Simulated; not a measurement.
The following input was run with an electronic-structure code.

```yaml
crystal:
  lattice:
    - [4.1879909747, 0.0, 0.0]
    - [0.0, 4.1879909747, 0.0]
    - [0.0, 0.0, 7.6185674299]
  atoms:
    - { symbol: Pb, position: [0.0, 0.5, 0.1947162239] }
    - { symbol: Pb, position: [0.5, 0.0, 0.8052837761] }
    - { symbol: Br, position: [0.0, 0.5, 0.6463639176] }
    - { symbol: Br, position: [0.5, 0.0, 0.3536360824] }
    - { symbol: F, position: [0.5, 0.5, 0.0] }
    - { symbol: F, position: [0.0, 0.0, 0.0] }
basis:
  ecutwfc: 500
kpoints:
  mp_grid: { grid: [6, 6, 4] }
hamiltonian:
  xc: r2scan
scf:
  occupations: { method: gaussian, width: 0.02 }
output:
  forces: false
  stress: false
  eigenvalues: true
  eigenstates:
    kpoints:
      - [0.0, 0.0, 0.5]
      - [0.013330789, 0.0, 0.5]
      - [-0.013330789, 0.0, 0.5]
      - [0.0, 0.013330789, 0.5]
      - [0.0, -0.013330789, 0.5]
      - [0.0, 0.0, 0.524250653]
      - [0.0, 0.0, 0.475749347]
      - [0.009426292, 0.009426292, 0.5]
      - [-0.009426292, -0.009426292, 0.5]
      - [0.009426292, 0.0, 0.517147801]
      - [-0.009426292, 0.0, 0.482852199]
      - [0.0, 0.009426292, 0.517147801]
      - [0.0, -0.009426292, 0.482852199]
      - [0.007696535, 0.007696535, 0.514001121]
      - [-0.007696535, -0.007696535, 0.485998879]
      - [0.0, 0.0, 0.5]
      - [0.013330789, 0.0, 0.5]
      - [-0.013330789, 0.0, 0.5]
      - [0.0, 0.013330789, 0.5]
      - [0.0, -0.013330789, 0.5]
      - [0.0, 0.0, 0.524250653]
      - [0.0, 0.0, 0.475749347]
      - [0.009426292, 0.009426292, 0.5]
      - [-0.009426292, -0.009426292, 0.5]
      - [0.009426292, 0.0, 0.517147801]
      - [-0.009426292, 0.0, 0.482852199]
      - [0.0, 0.009426292, 0.517147801]
      - [0.0, -0.009426292, 0.482852199]
      - [0.007696535, 0.007696535, 0.514001121]
      - [-0.007696535, -0.007696535, 0.485998879]
    e_range: [-4.54439, 4.54439]
checkpoint:
  read: start.run
  write: ck
  compress: false
  write_wavefunctions: false
  write_every: 100000
```

Launched with
```bash
dft run input.yaml --threads 1 --pin off --max-ram 2560MiB --backend cpu --events-out ev --progress --plain --runs-dir out
```

Level of theory: DFT r2SCAN, scalar-relativistic, plane waves, PAW.

Part of what the program printed, abridged (iterations and final results):

```
SCF iter   1: F=—  HF=-31052.285471 eV  |F-HF|=—  |Δ(HF+E_count)|=         —  Δρ=6.09e-6  dr2=4.88e-8  dr2_τ=2.31e-9  ethr=4.77e-8  ⟨swp⟩=4.4  Hψ=8065  notcnv=0
SCF iter   2: F=-31052.285472 eV  HF=-31052.285472 eV  |F-HF|=1.36e-9  |Δ(HF+E_count)|=   5.21e-7  Δρ=3.07e-6  dr2=5.67e-9  dr2_τ=1.30e-9  ethr=8.72e-11  ⟨swp⟩=5.6  Hψ=3709  notcnv=0
SCF 1 converged in 2 iterations: F = -31052.285472 eV  dr2 = 5.67e-9
SCF converged after 2 iterations
Free energy (F): -31052.285472 eV
Harris-Foulkes:  -31052.285472 eV  (|F-HF|=1.36e-9)
Internal energy: -31052.285472 eV  (E = F + TS)
E sigma→0 (E₀):  -31052.285472 eV
Fermi energy:    7.124329 eV
--- Per-component energies (eV) ---
  E_band       = -240.312935
  E_kinetic    = 1254.394629
  E_local      = -4383.706799  (includes V_loc(G=0)·N_el)
  E_nonlocal   = 987.347232
  E_hartree    = 1718.563389
  E_xc         = -1079.518831
  E_vxc        = -753.641521  (∫ρ·V_xc dr)
  E_paw        = -25804.474892  (= ΣΔE_a)
  E_vpaw       = -830.711631  (= ΣTr[D̂ρ^β])
  E_aug_tail   = 0.002097  (compensation charges beyond the density's cutoff)
  E_vtau       = 48.878155  (kinetic-family band-sum trace: ∫τ·v_τ [+ j·A + Jᵃ·Aᵃ] dr)
  E_ewald      = -3746.444131
  E_core_change = 1.551834  (= ΣΔE_core)
  E_smearing   =  0.000000  (= −TS)
--- Band table (eV; the first three rows and the last of 30) ---
  k-point 0: bands = ["-17.7433", "-17.3932", "-10.5705", "-10.5502", "-10.5420", "-10.5420", "-10.5354", "-10.4989", "-10.4989", "-10.4970", "-10.4855", "-10.4386", "-8.5338", "-7.9799", "-1.5188", "-0.1528", "1.2152", "1.2152", "2.2803", "2.5754", "2.5754", "3.1937", "3.6734", "4.0235", "4.0235", "4.6661", "4.6661", "5.2969", "9.6440", "10.6577", "11.9548", "11.9548", "12.6611", "12.6611"]
  k-point 1: bands = ["-17.7432", "-17.3932", "-10.5653", "-10.5503", "-10.5412", "-10.5412", "-10.5395", "-10.4997", "-10.4997", "-10.4969", "-10.4856", "-10.4385", "-8.5423", "-7.9743", "-1.4083", "-0.3455", "1.2258", "1.2258", "2.2801", "2.5744", "2.5744", "3.1670", "3.8596", "3.9263", "3.9263", "4.7615", "4.7615", "5.4517", "9.0841", "10.5663", "12.0324", "12.0324", "12.5586", "12.5586"]
  k-point 2: bands = ["-17.7432", "-17.3932", "-10.5567", "-10.5504", "-10.5470", "-10.5405", "-10.5405", "-10.5004", "-10.5004", "-10.4968", "-10.4857", "-10.4384", "-8.5506", "-7.9690", "-1.2480", "-0.5810", "1.2366", "1.2366", "2.2800", "2.5734", "2.5734", "3.1291", "3.8468", "3.8468", "4.0752", "4.8390", "4.8390", "5.6021", "8.6465", "10.3511", "12.1659", "12.1659", "12.4002", "12.4002"]
  k-point 29: bands = ["-17.5546", "-17.5546", "-10.5839", "-10.5839", "-10.5147", "-10.5147", "-10.5084", "-10.5084", "-10.4742", "-10.4742", "-10.4412", "-10.4412", "-7.8794", "-7.8794", "-1.5228", "-1.5228", "1.1710", "1.1710", "2.5862", "2.5862", "2.7916", "2.7916", "3.2158", "3.2158", "3.6044", "3.6044", "4.4563", "4.4563", "10.7486", "10.7486", "11.0790", "11.0790", "11.9298", "11.9298"]
```

The run converged.

Time: 19 s on 1 thread of Arm Neoverse V2, with other jobs on the host, peak memory 0.61 GiB.

The run starts from the saved density of an earlier one, so iterations and time are fewer than from atoms.

Spin–orbit coupling is left out, which can shift energies with elements as heavy as these.